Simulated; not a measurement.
# TaSe2: the equilibrium cell, part 2 of 3

The task: find the equilibrium cell of TaSe2, and whether it has a gap.

DFT PBE+D3(BJ), scalar-relativistic, plane waves, PAW.

**3. Full relaxation**

File input.yaml:

```yaml
crystal:
  lattice:
    - [3.4741009292, 0.0, 0.0]
    - [-1.7370504646, 3.00865966, 0.0]
    - [0.0, 0.0, 13.42058964]
  atoms:
    - { symbol: Ta, position: [0.33333333, 0.66666667, 0.25], spin: 0.21 }
    - { symbol: Ta, position: [0.66666667, 0.33333333, 0.75], spin: 0.21 }
    - { symbol: Se, position: [0.33333333, 0.66666667, 0.87410761] }
    - { symbol: Se, position: [0.66666667, 0.33333333, 0.12589239] }
    - { symbol: Se, position: [0.66666667, 0.33333333, 0.37410761] }
    - { symbol: Se, position: [0.33333333, 0.66666667, 0.62589239] }
basis:
  ecutwfc: 420
kpoints:
  mp_grid: { grid: [12, 12, 4] }
hamiltonian:
  xc: pbe
  dispersion: d3bj
scf:
  occupations: { method: gaussian, width: 0.1 }
output:
  forces: true
  stress: true
  eigenvalues: true
  populations: true
  write_density: true
  write_potential: true
  elf: true
  volumetric_format: npy
magnetization:
  spin_polarized: true
relax:
  adjacent_minimum: "off"
  f_tol: 0.005
  max_steps: 80
  cell: { stress_tol: 0.05 }
```

Command:

```sh
dft run input.yaml --threads 8 --pin off --max-ram 22528MiB --backend cpu --events-out ev --progress --plain --runs-dir out
```

Output:

```text
Warning: RAYON_NUM_THREADS=8 ignored (pool sized by the plan → 8); use --threads N
Engine: dft, x86_64-unknown-linux-gnu
Pseudopotentials: kind: paw
Pseudopotential: Ta, paw, valence charge 13, recommended cutoff 420 eV (normal), Ta.paw
Pseudopotential: Se, paw, valence charge 16, recommended cutoff 420 eV (normal), Se.paw
Functional definition: PBE
  parameter kappa = 0.804
  parameter beta = 0.06672455060314922
  exchange = pbe_x(kappa = kappa, mu = beta*pi^2/3)
  correlation = pbe_c(beta = beta)
Crystal: 6 atoms, lattice volume = 140.277 Å³
Basis set: ecut = 420 eV, 2751 PW (Γ), exchange–correlation on 48×48×180 points (8 copies of the dense FFT grid, shifted against one another)
Bands: 55, of which v1, the nominal top of the filled ones, is band 45 counted from 1 (44 counted from 0)
Symmetry: 24 space group operations
Space group: P63/mmc (ITA 194), of the structure as read, at distance tolerance 5.2e-5 Å
Magnetic group: BNS 194.263 (UNI 1493), of the structure as read, at distance tolerance 5.2e-5 Å
k-points: 57 of 576
Non-local potential: Ta, projectors of the file, l = 0: 3, l = 1: 2, l = 2: 2, l = 3: 1
Non-local potential: Se, projectors of the file, l = 0: 2, l = 1: 2, l = 2: 3, l = 3: 1
PAW form: soft (Blöchl's): semilocal exchange-correlation on the pseudo side does not see the compensation charge
PAW one-centre angular grid: Ta, 590 points (default); XC on 64 Gauss nodes
PAW one-centre angular grid: Se, 590 points (default); XC on 64 Gauss nodes
Initial density: superposition of atomic densities (chi_scale 0.1, normalization cell, long waves kept (reshape's long-wave potential 0.11 eV rms))
Starting moments: Σ|m| = 0.42 μB on 2 of 6 sites
Initial wavefunctions: pseudopotential atomic-orbital guess
Functional: x = pbe(κ = 0.804, μ = 0.2195149727645171), c = pbe(β = 0.06672455060314922)
SCF iter   1: F=—  HF=-41750.375341 eV  |F-HF|=—  |Δ(HF+E_count)|=         —  Δρ=2.52e-2 (↑2.42e-2 ↓2.52e-2)  dr2=1.29e1  dr2_m=1.63e-3  M=0.299 μB ∫|m|=0.315 μB  β_m=0.30  ethr=3.10e-3  ⟨swp⟩=6.2  Hψ=23848  notcnv=0
Mixer restart at iter 1: flushing history
preconditioner: auto → Kerker (q_TF=auto, 2.534 Å⁻¹)  [metal: Δε(μ)=0.010 eV  Ē_g=8.455 eV  σ=0.100 eV  W_gap=0.05  n_scr=52 (ndim 8)  ℏωp=18.3 eV  f_vac=0.059  D(μ)=5.72/eV (n_scr^D=52)]
spin=Collinear: Kerker preconditioning applied to the charge; magnetization (m = ρ↑ − ρ↓) channel mixes plain (no charge-response kernel on spin).
SCF iter   2: F=—  HF=-41749.912119 eV  |F-HF|=—  |Δ(HF+E_count)|=   4.63e-1  Δρ=1.95e-2 (↑1.88e-2 ↓1.95e-2)  dr2=8.65e0  dr2_m=1.04e-3  M=0.288 μB ∫|m|=0.305 μB  β_m=0.65  ethr=3.10e-3  ⟨swp⟩=2.0  Hψ=8090  notcnv=0  defer=285
SCF iter   3: F=—  HF=-41748.101267 eV  |F-HF|=—  |Δ(HF+E_count)|=    1.81e0  Δρ=4.91e-3 (↑4.91e-3 ↓4.81e-3)  dr2=4.61e-1  dr2_m=7.70e-5  M=0.239 μB ∫|m|=0.256 μB  β_m=0.70  ethr=3.10e-3  ⟨swp⟩=3.0  Hψ=9430  notcnv=0  defer=289
SCF iter   4: F=—  HF=-41748.210747 eV  |F-HF|=—  |Δ(HF+E_count)|=   1.09e-1  Δρ=3.64e-3 (↑3.64e-3 ↓3.53e-3)  dr2=1.77e-1  dr2_m=4.11e-5  M=0.219 μB ∫|m|=0.234 μB  β_m=0.83  ethr=5.13e-4  ⟨swp⟩=3.2  Hψ=12812  notcnv=0  defer=272
SCF iter   5: F=—  HF=-41748.190019 eV  |F-HF|=—  |Δ(HF+E_count)|=         —  Δρ=1.82e-3 (↑1.51e-3 ↓1.82e-3)  dr2=5.68e-2  dr2_m=1.72e-4  M=0.159 μB ∫|m|=0.168 μB  β_m=0.83  ethr=1.96e-4  ⟨swp⟩=2.0  Hψ=9075  notcnv=0  defer=272
SCF iter   6: F=—  HF=-41748.210574 eV  |F-HF|=—  |Δ(HF+E_count)|=   2.06e-2  Δρ=1.03e-3 (↑8.16e-4 ↓1.03e-3)  dr2=1.47e-2  dr2_m=6.94e-5  M=0.129 μB ∫|m|=0.137 μB  β_m=0.92  ethr=6.31e-5  ⟨swp⟩=2.0  Hψ=7605  notcnv=0  defer=272
SCF iter   7: F=—  HF=-41748.215066 eV  |F-HF|=—  |Δ(HF+E_count)|=   4.49e-3  Δρ=3.92e-4 (↑3.92e-4 ↓3.31e-4)  dr2=1.22e-3  dr2_m=2.56e-5  M=0.077 μB ∫|m|=0.081 μB  β_m=0.96  ethr=1.63e-5  ⟨swp⟩=2.0  Hψ=8022  notcnv=0  defer=272
SCF iter   8: F=—  HF=-41748.216185 eV  |F-HF|=—  |Δ(HF+E_count)|=   1.12e-3  Δρ=1.79e-4 (↑1.79e-4 ↓1.18e-4)  dr2=1.00e-4  dr2_m=1.91e-5  M=0.061 μB ∫|m|=0.064 μB  β_m=0.98  ethr=1.36e-6  ⟨swp⟩=2.0  Hψ=8211  notcnv=0  defer=264
SCF iter   9: F=—  HF=-41748.216329 eV  |F-HF|=—  |Δ(HF+E_count)|=   1.43e-4  Δρ=9.47e-5 (↑9.47e-5 ↓7.01e-5)  dr2=1.07e-5  dr2_m=8.19e-6  M=0.040 μB ∫|m|=0.042 μB  β_m=0.99  ethr=1.11e-7  ⟨swp⟩=2.1  Hψ=8258  notcnv=0  defer=264
SCF iter  10: F=—  HF=-41748.216360 eV  |F-HF|=—  |Δ(HF+E_count)|=   3.14e-5  Δρ=4.99e-5 (↑3.57e-5 ↓4.99e-5)  dr2=3.07e-6  dr2_m=2.11e-6  M=0.020 μB ∫|m|=0.022 μB  β_m=0.99  ethr=1.19e-8  ⟨swp⟩=2.9  Hψ=12492  notcnv=0  defer=264
SCF iter  11: F=—  HF=-41748.216369 eV  |F-HF|=—  |Δ(HF+E_count)|=   9.20e-6  Δρ=2.07e-5 (↑2.07e-5 ↓1.65e-5)  dr2=6.50e-7  dr2_m=3.60e-7  M=0.009 μB ∫|m|=0.009 μB  β_m=1.00  ethr=3.41e-9  ⟨swp⟩=2.8  Hψ=11946  notcnv=0  defer=264
SCF iter  12: F=—  HF=-41748.216372 eV  |F-HF|=—  |Δ(HF+E_count)|=   2.42e-6  Δρ=9.46e-6 (↑4.48e-6 ↓9.46e-6)  dr2=5.18e-7  dr2_m=3.10e-8  M=0.003 μB ∫|m|=0.003 μB  β_m=0.99  ethr=7.22e-10  ⟨swp⟩=2.9  Hψ=12327  notcnv=0  defer=264
SCF iter  13: F=—  HF=-41748.216372 eV  |F-HF|=—  |Δ(HF+E_count)|=   1.98e-7  Δρ=3.18e-6 (↑1.66e-6 ↓3.18e-6)  dr2=5.38e-8  dr2_m=3.17e-9  M=0.001 μB ∫|m|=0.001 μB  β_m=1.00  ethr=5.76e-10  ⟨swp⟩=2.5  Hψ=10303  notcnv=0  defer=264
SCF iter  14: F=—  HF=-41748.216372 eV  |F-HF|=—  |Δ(HF+E_count)|=   3.02e-8  Δρ=4.52e-7 (↑4.52e-7 ↓4.22e-7)  dr2=1.02e-9  dr2_m=6.63e-11  M=0.000 μB ∫|m|=0.000 μB  β_m=1.00  ethr=5.98e-11  ⟨swp⟩=2.0  Hψ=9123  notcnv=0  defer=264
SCF iter  15: F=-41748.216372 eV  HF=-41748.216372 eV  |F-HF|=2.91e-11  |Δ(HF+E_count)|=   1.76e-9  Δρ=1.70e-7 (↑1.61e-7 ↓1.70e-7)  dr2=2.82e-10  dr2_m=1.32e-12  M=0.000 μB ∫|m|=0.000 μB  ethr=1.13e-12  ⟨swp⟩=12.1  Hψ=36825  notcnv=0
WARN: the starting moments were not kept: the SCF closed with an absolute magnetisation of 2.0e-5 μB, where they sum to 0.42 μB in size (2 sites). That is at most 0.1 of that sum. Measured as dr2_m measures the in/out step, that magnetisation stands 2.8e-11 eV from none, at or under the dr2_threshold of 1.0e-7 eV: it is no larger than a step whose dr2_m would equal this threshold. The system may hold no moment; this SCF shows only that its start led to no more than that. To try another start: raise the starting moments (crystal.atoms[].spin, magnetization.per_species, magnetization.initial_magnetization, or on a non-collinear deck that types none of these the spinor_matrix: blocks that start its atoms; where the total moment is fixed, keep their sum and leave initial_magnetization as it is; typed ones take the place of any that the run laid by itself, positive ones on a crystal's lanthanoids without a Hubbard term where scf.initial_density.shell_occupations: [] is typed) or, if the notice of its spin-set hold's release reads "site moments contracting" or "site moments show no strong build", lengthen the hold (scf.mixing.spin_hold: { on: { confirm: 4 } }). Each may lead to a state that holds a moment. A second SCF, from the converged charge density, with the starting moments and any scf.initial_density.shell_occupations laid on it anew, would have followed, and was not run: the deck does not ask for one (magnetization.retry_lost_moments is false, the default). To let it run, set magnetization.retry_lost_moments: true and run the deck again, where that key's refused combinations let it; where memory then withholds it, that run's warning says so.
SCF 1 converged in 15 iterations: F = -41748.216372 eV  dr2 = 2.82e-10
relax step   1: F+E_penalty+E_count = -41748.21637182 eV  Δ(F+E_penalty+E_count) = +0.000e0 eV  max|allowed force component| = 1.129e-1 eV/Å  Δτ_max = 0.0000 Å  P = -2.273 GPa  Ω = 140.277 Å³  (15 SCF iters, dr2 threshold 1.00e-7 eV, accepted)
[... from here on, the SCF cycles and remarks between the steps are left out ...]
relax step   2: F+E_penalty+E_count = -41748.08502918 eV  Δ(F+E_penalty+E_count) = +1.313e-1 eV  max|allowed force component| = 5.309e-1 eV/Å  Δτ_max = 0.1661 Å  P = +2.359 GPa  Ω = 122.064 Å³  energy of the carried Pulay correction = +2.948e-3 eV  (15 SCF iters, dr2 threshold 6.00e-7 eV, rejected (line search))
relax step   3: F+E_penalty+E_count = -41748.29654013 eV  Δ(F+E_penalty+E_count) = -8.017e-2 eV  max|allowed force component| = 6.203e-3 eV/Å  Δτ_max = 0.0576 Å  P = -0.927 GPa  Ω = 133.690 Å³  energy of the carried Pulay correction = +1.021e-3 eV  (15 SCF iters, accepted)
relax step   4: F+E_penalty+E_count = -41748.31990600 eV  Δ(F+E_penalty+E_count) = -2.337e-2 eV  max|allowed force component| = 5.409e-3 eV/Å  Δτ_max = 0.0432 Å  P = -0.053 GPa  Ω = 129.587 Å³  energy of the carried Pulay correction = +1.682e-3 eV  (12 SCF iters, dr2 threshold 6.00e-7 eV, accepted)
relax step   5: F+E_penalty+E_count = -41748.32097745 eV  Δ(F+E_penalty+E_count) = -1.071e-3 eV  max|allowed force component| = 2.409e-2 eV/Å  Δτ_max = 0.0122 Å  P = -0.106 GPa  Ω = 128.847 Å³  energy of the carried Pulay correction = +1.803e-3 eV  (9 SCF iters, dr2 threshold 2.80e-7 eV, accepted)
relax step   6: F+E_penalty+E_count = -41748.32105387 eV  Δ(F+E_penalty+E_count) = -7.642e-5 eV  max|allowed force component| = 2.693e-3 eV/Å  Δτ_max = 0.0024 Å  P = +0.013 GPa  Ω = 128.880 Å³  energy of the carried Pulay correction = +1.798e-3 eV  (7 SCF iters, dr2 threshold 4.77e-8 eV, accepted)
relax step   7: F+E_penalty+E_count = -41748.31968423 eV  Δ(F+E_penalty+E_count) = +1.370e-3 eV  max|allowed force component| = 2.935e-3 eV/Å  Δτ_max = 0.0000 Å  P = +0.004 GPa  Ω = 128.880 Å³  stress off target by 1.40e-2 GPa  SCF on the basis re-selected at this cell (its energy is not comparable with the rows above)  (8 SCF iters)
basis re-selected at this cell: Δ(F+E_penalty+E_count) = +1.370e-3 eV, ΔP = -0.009 GPa vs the last step (what re-selecting the basis moved, of the pressure what is left beyond the Pulay correction that the steps carried, after the strain that the cell walked since its last selection, with what the two solves' SCF thresholds leave and, on support functions, any second-order correction that the steps lacked; it is no measure of the basis error at this ecutwfc). This SCF's stress stands 1.40e-2 GPa from its target on what of the cell is left free (relax.cell.stress_tol is 5.00e-2 GPa) and its largest allowed force component is 2.93e-3 eV/Å (relax.f_tol is 5.00e-3 eV/Å): within both
SCF converged after 8 iterations
Magnetization: 0.0001 μB (45.0000 up, 45.0000 down)
Absolute magnetization: 0.0001 μB (∫|ρ↑−ρ↓|, with the PAW one-centre terms)
Spin contamination: 0.0000 ħ² per cell (⟨S²⟩ above its minimum at these occupations)
Per-site moments (μB) at R_I (Å): [(1.9550448772010436e-5, 1.0702170770046613), (1.9550448771997676e-5, 1.0702170770046608), (1.2379146154953127e-6, 1.0702170770046613), (1.237914615341796e-6, 1.0702170770046613), (1.237914615451561e-6, 1.0702170770046613), (1.2379146155484018e-6, 1.0702170770046608)]
Free energy (F): -41748.319684 eV
Harris-Foulkes:  -41748.319684 eV  (|F-HF|=2.91e-11)
Internal energy: -41748.291979 eV  (E = F + TS)
E sigma→0 (E₀):  -41748.305832 eV
Entropy (-TS):   -0.027705 eV (-4.618 meV/atom)
Fermi energy:    11.507957 eV
--- Per-component energies (eV) ---
  E_band       = -1710.744592
  E_kinetic    = 1209.638213
  E_local      = -10941.972208  (includes V_loc(G=0)·N_el)
  E_nonlocal   = -2354.512703
  E_hartree    = 5265.023368
  E_xc         = -856.264700
  E_vxc        = -804.207052  (∫ρ·V_xc dr)
  E_paw        = -24438.085042  (= ΣΔE_a)
  E_vpaw       = 650.264376  (= ΣTr[D̂ρ^β])
  E_aug_tail   = -0.001971  (compensation charges beyond the density's cutoff)
  E_ewald      = -9629.404241
  E_disp       = -2.712694  (pairwise vdW)
  E_smearing   = -0.027705  (= −TS)
  E_closure    = 0.000000  (closes the sum)
  Σ components = -41748.319684   (vs F -41748.319684, Δ=0.00e0)
--- Forces (eV/Å), atoms counted from 1 ---
  atom   1  Ta     0.00000000     0.00000000    -0.00000000
  atom   2  Ta    -0.00000000    -0.00000000     0.00000000
  atom   3  Se     0.00000000    -0.00000000     0.00293458
  atom   4  Se     0.00000000     0.00000000    -0.00293458
  atom   5  Se     0.00000000     0.00000000     0.00293458
  atom   6  Se    -0.00000000    -0.00000000    -0.00293458
  max |Σ_I F_I| component: 1.16e-18 eV/Å
--- Stress (GPa, compression-positive) ---
       -0.001095      -0.000000       0.000000
       -0.000000      -0.001095      -0.000000
        0.000000      -0.000000       0.013973
  P = ⅓ Tr σ = 0.0039 GPa (0.039 kbar)
--- Band table (eV; the first three rows and the last of 114) ---
  k-point 0 ↑: bands = ["-56.4919", "-56.4919", "-35.6675", "-35.6675", "-35.6674", "-35.6674", "-35.6671", "-35.6671", "-35.6670", "-35.6670", "-35.6519", "-35.6519", "-35.6514", "-35.6514", "-35.6511", "-35.6511", "-35.6506", "-35.6506", "-35.6448", "-35.6445", "-35.6428", "-35.6425", "-23.0018", "-23.0017", "-22.9211", "-22.9211", "-22.9211", "-22.9211", "-2.8106", "-2.4770", "-1.7267", "-1.1920", "5.2754", "6.6079", "8.6737", "9.6042", "9.6042", "9.6445", "9.6445", "10.6377", "10.6377", "10.7524", "10.7524", "11.4461", "11.7919", "12.7520", "14.7000", "14.7000", "14.7641", "14.7641", "14.7876", "14.7876", "14.9976", "14.9976", "15.8896"]
[... 3 lines left out ...]
--- Relaxed structure (6 steps of the walk, 5 accepted, 1 SCFs on fresh bases) ---
  F+E_penalty+E_count = -41748.31968423 eV   max|allowed force component| = 2.935e-3 eV/Å   (the final SCF, on the basis selected at the relaxed cell)
  cell:  # Å, volume = 128.8802 Å³
    - [3.423275197604778, 2.0610184743540516e-33, 0.0]
    - [-1.711637598802389, 2.964643285270932, -3.807463160780824e-18]
    - [0.0, -1.6983775642563374e-17, 12.699073948569064]
  atoms:
    - { symbol: Ta, position: [0.3333333333333333, 0.6666666666666666, 0.25000000000000006] }
    - { symbol: Ta, position: [0.6666666666666666, 0.3333333333333333, 0.7500000000000001] }
    - { symbol: Se, position: [0.3333333333333333, 0.6666666666666666, 0.8823535847878715] }
    - { symbol: Se, position: [0.6666666666666666, 0.3333333333333333, 0.11764641521212872] }
    - { symbol: Se, position: [0.6666666666666666, 0.3333333333333333, 0.38235358478787146] }
    - { symbol: Se, position: [0.3333333333333333, 0.6666666666666666, 0.6176464152121288] }
--- Löwdin populations: 6 sites ---
  site symbol       q [e]    m [muB]
     0     Ta     12.4963     0.0000
     1     Ta     12.4963     0.0000
     2     Se     16.1574     0.0000
     3     Se     16.1574     0.0000
     4     Se     16.1574     0.0000
     5     Se     16.1574     0.0000
  spilling = 0.004198 (of n_electrons = 90.000000)
```

Run time: 64 s. Hardware: 8 threads of Intel Xeon Platinum 8375C at 2.90GHz (Ice Lake), shared host; peak memory 1.2 GiB.

Step by step:

```csv
step,energy from step 1 (eV/cell),largest force component (eV/Å),pressure (GPa),volume (Å³)
1,0.0000,0.1129,-2.27,140.28
2,0.1313,0.5309,2.36,122.06
3,-0.0802,0.0062,-0.93,133.69
4,-0.1035,0.0054,-0.05,129.59
5,-0.1046,0.0241,-0.11,128.85
6,-0.1047,0.0027,0.01,128.88
7,-0.1033,0.0029,0.00,128.88
```

Step 1 is the start. Step 7 repeats the geometry before it on a plane-wave basis chosen anew for that cell, so its energy need not be comparable with the rows above. Step 2 was tried and not accepted.

|  | before | after | change |
| --- | --- | --- | --- |
| a (Å) | 3.474 | 3.423 | -1.5 % |
| b (Å) | 3.474 | 3.423 | -1.5 % |
| c (Å) | 13.421 | 12.699 | -5.4 % |
| volume (Å³/atom) | 23.38 | 21.48 | -8.1 % |
| shortest distance (Å) | 2.607 | 2.594 | -0.5 % |
| space group (0.01 Å) | P6_3/mmc | P6_3/mmc | same |

The run keeps the 24 symmetry operations of the start, so it could not have lowered the symmetry.

Site by site:

| atom | Löwdin electrons |
| --- | --- |
| Ta1 | 12.50 |
| Ta2 | 12.50 |
| Se3 | 16.16 |
| Se4 | 16.16 |
| Se5 | 16.16 |
| Se6 | 16.16 |

The Löwdin counts miss 0.38 of the 90 electrons, which the atomic orbitals do not span, so they are no charges.

Density in a lattice plane of the grid's cell (edges 3.42 and 12.70 Å, at 0.333 of the third edge), which holds Ta and Se.

Ten even steps from '0' (0.04 e/Å³) to '9' (28.17 e/Å³):
```
000000
000000
000000
000010
000111
000010
000000
000000
000000
000000
000000
000090
000040
000000
000000
000000
000040
000090
000000
000000
```
Columns run along the first of these edges and rows up along the second, over one cell in 6 and 20 even steps from the bottom left corner. Atoms in the plane (fractional): Ta at (0.67, 0.75), Se at (0.67, 0.12), Se at (0.67, 0.38).

ELF in the same plane.

Ten even steps from '0' (0.00) to '9' (0.87):
```
575000
787313
777313
363585
131808
363585
777313
787313
575000
000252
505999
717838
727848
313767
131222
313767
727848
717838
505999
000252
```
Columns run along the first of these edges and rows up along the second, over one cell in 6 and 20 even steps from the bottom left corner. Atoms in the plane (fractional): Ta at (0.67, 0.75), Se at (0.67, 0.12), Se at (0.67, 0.38).

Both are smooth fields of the valence electrons: close to the nuclei they are not physical.

Outside the cores ELF peaks at 0.88 beside Se, off the lines to its neighbours, 0.9 Å from Se; 0.80 on the Se–Ta line, 0.9 Å from Se.

(Part 2 of 3 ends here.)
